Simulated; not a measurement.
**AlRh: single point with PBEsol**

Crystal: AlRh.

```
CELL_PARAMETERS angstrom
2.97732 0.00000 0.00000
0.00000 2.97732 0.00000
0.00000 0.00000 2.97732
ATOMIC_POSITIONS crystal
Rh 0.50000 0.50000 0.50000
Al 0.00000 0.00000 0.00000
```

The cell comes from a database or a generator and needn't be the stable form of this composition.

```json
{"Program": "unnamed code", "Task": "single point", "Functional": "PBEsol", "Potentials or basis": "all-electron LAPW, scalar-relativistic", "Cutoff": "246 eV (chosen from the basis error)", "Basis error allowed": "0.001 eV/atom", "k mesh": "9 × 9 × 9", "Occupations": "fermi-dirac, width 0.05 eV", "Spin": "no spin polarisation"}
```

The pressure is -1.2 GPa and the band gap on the k mesh is none (metal or under the smearing width).

Levels at points of the mesh, in eV from the Fermi level:
```csv
k point,band 16,band 17,band 18,band 19,band 20,band 21,band 22,band 23
"(0.00, 0.00, 0.00)",-4.93,-1.64,-1.64,-1.64,5.10,5.10,5.10,9.66
```

Run time: 5.6 s on 1 thread of Arm Neoverse V2 (shared host), peak memory 0.28 GiB.
